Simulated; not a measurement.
## Calculated electrostatic potentials at the Br nuclei for CsSn₂Br₅

Cell: a Materials Project structure (computed, not necessarily an observed phase), atoms as given.

```
Cs Sn Br
1.0
    -4.27643    4.27643    7.88582
     4.27643   -4.27643    7.88582
     4.27643    4.27643   -7.88582
Cs Sn Br
2 4 10
Direct
  0.25000 0.25000 0.00000
  0.75000 0.75000 0.00000
  0.18510 0.68510 0.87019
  0.68510 0.81490 0.50000
  0.31490 0.18510 0.50000
  0.81490 0.31490 0.12981
  0.46565 0.96565 0.17852
  0.21287 0.71287 0.17852
  0.53435 0.03435 0.82148
  0.03435 0.21287 0.50000
  0.71287 0.53435 0.50000
  0.96565 0.78713 0.50000
  0.50000 0.50000 0.00000
  0.00000 0.00000 0.00000
  0.78713 0.28713 0.82148
  0.28713 0.46565 0.50000
```

Sites (sets of like atoms) are named by element and the number of their first atom in this list.

Level of theory: DFT, r2SCAN, plane waves and PAW, scalar-relativistic, 500 eV cutoff, Γ-centred 5×5×5 k-points, Fermi–Dirac smearing 0.02 eV.

The potential at a nucleus is that of all electrons and the other nuclei. A higher potential binds the core electrons more strongly, so differences between sites of one element are the initial-state part of core-level shifts.

Problem. Rank the Br sites by the potential at the nucleus, lowest first, and give each against the lowest.
A. atom 7: 1 Sn at 2.73 Å
B. atom 13: 4 Sn at 3.12 Å

Solution. A (0.00 V), B (0.37 V).

The run behind this (16 atoms in its input) took 98 s of wall time on one thread of Intel Xeon 6975P-C (Granite Rapids). The command was `dft run input.yaml --threads 1 --pin off --max-ram 2560MiB --backend cpu --events-out ev --progress --plain --runs-dir out`. The host was shared, so the time is rough. The program was a development build.
